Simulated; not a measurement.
Does relaxation matter for the field gradients of CaF2 with iodine replacing F?

Start: a supercell of CaF2 (fluorite type, Fm-3m) built from a refined structure from the COD, with all atoms left at the host's positions.

Space group F-43m (No. 216); a = 10.9240 Å.

| site | Wyckoff | site symmetry | x | y | z |
| --- | --- | --- | --- | --- | --- |
| Ca1 | 16e | .3m | 0.3750 | 0.1250 | 0.3750 |
| Ca4 | 16e | .3m | 0.8750 | 0.8750 | 0.6250 |
| I | 4a | -43m | 0.5000 | 0.0000 | 0.5000 |
| F10 | 24g | 2.mm | 0.7500 | 0.0000 | 0.7500 |
| F16 | 4b | -43m | 0.0000 | 0.5000 | 0.0000 |
| F17 | 4d | -43m | 0.7500 | 0.7500 | 0.7500 |
| F18 | 24f | 2.mm | 0.0000 | 0.7500 | 0.0000 |
| F24 | 4c | -43m | 0.2500 | 0.2500 | 0.2500 |

One atom of each set is listed; the run and its k-mesh use a cell of 24 atoms with edges of 7.72, 7.72, 7.72 Å.

All values are calculated (DFT, PBE, plane waves and PAW, scalar-relativistic, 420 eV cutoff, Γ-centred 3×3×3 k-points, Fermi–Dirac smearing 0.01 eV), not measured.

The largest force at the start is 7.3 eV/Å. Relaxing the ions at fixed cell moves them by 0.254 Å at most (atom 1, Ca) and 0.131 Å rms.

```json
{"site": "Ca1", "moved (Å)": "0.254", "first shell before": "1 I at 2.37 Å, 7 F at 2.37 Å", "first shell after": "4 F at 2.11–2.26 Å, 1 I at 2.62 Å; also 3 F at 2.54 Å", "V_zz before (10²¹ V/m²)": "-2.89", "η before": "0.00"}
{"site": "Ca4", "moved (Å)": "0.026", "first shell before": "8 F at 2.37 Å", "first shell after": "8 F at 2.27–2.40 Å", "V_zz before (10²¹ V/m²)": "-0.009", "η before": "0.00"}
{"site": "I", "moved (Å)": "0.000", "first shell before": "4 Ca at 2.37 Å", "first shell after": "4 Ca at 2.62 Å", "V_zz before (10²¹ V/m²)": "0.00", "η before": "–"}
{"site": "F10", "moved (Å)": "0.048", "first shell before": "4 Ca at 2.37 Å", "first shell after": "4 Ca at 2.26–2.40 Å", "V_zz before (10²¹ V/m²)": "-0.20", "η before": "0.46"}
{"site": "F18", "moved (Å)": "0.149", "first shell before": "4 Ca at 2.37 Å", "first shell after": "4 Ca at 2.27–2.54 Å", "V_zz before (10²¹ V/m²)": "-0.39", "η before": "0.38"}
```

(1) What are V_zz and η after the relaxation?

Results:

(1) 

```json
{"site": "Ca1", "V_zz after": "-3.03", "η after": "0.00", "change of V_zz": "-0.14"}
{"site": "Ca4", "V_zz after": "-0.044", "η after": "0.00", "change of V_zz": "-0.04"}
{"site": "I", "V_zz after": "0.00", "η after": "–", "change of V_zz": "0.00"}
{"site": "F10", "V_zz after": "1.06", "η after": "0.35", "change of V_zz": "+1.26"}
{"site": "F18", "V_zz after": "-1.86", "η after": "0.48", "change of V_zz": "-1.47"}
```

The largest change of V_zz is on F18, from -0.39 to -1.86. Small gradients that grow severalfold: F10 (-0.20 to 1.06). In per cent, |V_zz| changes by +5 on Ca (all sites that start above 0.5). On F18 V_xx and V_yy change places (or their axes turn by over 50°), so the two values of η hide a larger change. V_zz changes sign on F10 (same axis). Other sites without a gradient aren't listed.

The defect repeats with the cell of 24 atoms, so it feels its images: sites between two images don't show the values beside a lone defect, and zeros or small values of η there can come from the images' arrangement. Without spin–orbit coupling the gradients at and beside I can be off by some per cent, at some sites by more.
Before: The cell keeps the host's lattice, where the PBE pressure is 16 GPa. The neighbours have not yet relaxed around the defect (largest force 7.3 eV/Å), so the values at and beside it are those of a strained start, not of the defect in a real crystal.
After: The relaxation keeps the site symmetry -43m of the start, so the impurity can't leave its site; a start off the site could end lower. The cell keeps the host's lattice, where the PBE pressure is 14 GPa.

Timing: of two timed runs behind this (inputs of 24 atoms), the shorter took 51 s of wall time and the longer 2.5 min, on one thread of Arm Neoverse N1. Launch command: `dft run input.yaml --threads 1 --pin off --max-ram 2560MiB --backend cpu --events-out ev --progress --plain --runs-dir out`. The machines were shared, and the program was a development build.
